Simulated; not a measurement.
Set up this calculation, as the native input.

* Task: single point
* Functional: PBE
* Potentials or basis: built-in PAW
* Cutoff: 420 eV (not typed: the program's choice for these potentials)
* k mesh: 12 × 12 × 6
* Occupations: fermi-dirac, width 0.05 eV
* Spin: no spin polarisation

Crystal: TiSe2.

```xyz
3
Lattice="3.5360 0.0000 0.0000 -1.7680 3.0623 0.0000 0.0000 0.0000 6.0040" Properties=species:S:1:pos:R:3 pbc="T T T"
Se    1.7680    1.0208    4.4718
Se    0.0000    2.0415    1.5322
Ti    0.0000    0.0000    0.0000
```

These files were run (other wordings do the same):

input.yaml

```yaml
crystal:
  lattice:
    - [3.536, 0.0, 0.0]
    - [-1.768, 3.0622658278, 0.0]
    - [0.0, 0.0, 6.004]
  atoms:
    - { symbol: Se, position: [0.6666666667, 0.3333333333, 0.7448] }
    - { symbol: Se, position: [0.3333333333, 0.6666666667, 0.2552] }
    - { symbol: Ti, position: [0.0, 0.0, 0.0] }
hamiltonian:
  xc: pbe
  pseudopotentials: { kind: paw }
kpoints:
  mp_grid: { grid: [12, 12, 6] }
scf:
  occupations: { method: fermi_dirac, width: 0.05 }
output:
  forces: true
  stress: true
  eigenvalues: true
  write_density: true
  write_potential: true
  elf: true
  volumetric_format: npy
```

Potentials or basis: built-in PAW.

Launch:

```console
$ dft run input.yaml --threads 2 --pin off --max-ram 5120MiB --backend cpu --events-out ev --progress --plain --runs-dir out
```

Results of the run:

```json
{"Pressure": "1.5 GPa", "Largest force": "0.068 eV/Å", "Band gap on the k mesh": "none (metal or under the smearing width)"}
```

Caveat: this functional lacks dispersion, which binds the layers, so the pressure and a relaxed spacing across them are unreliable.

Wall time 6.2 s on 2 threads of Arm Neoverse V1, on a shared host, peak memory 0.43 GiB.
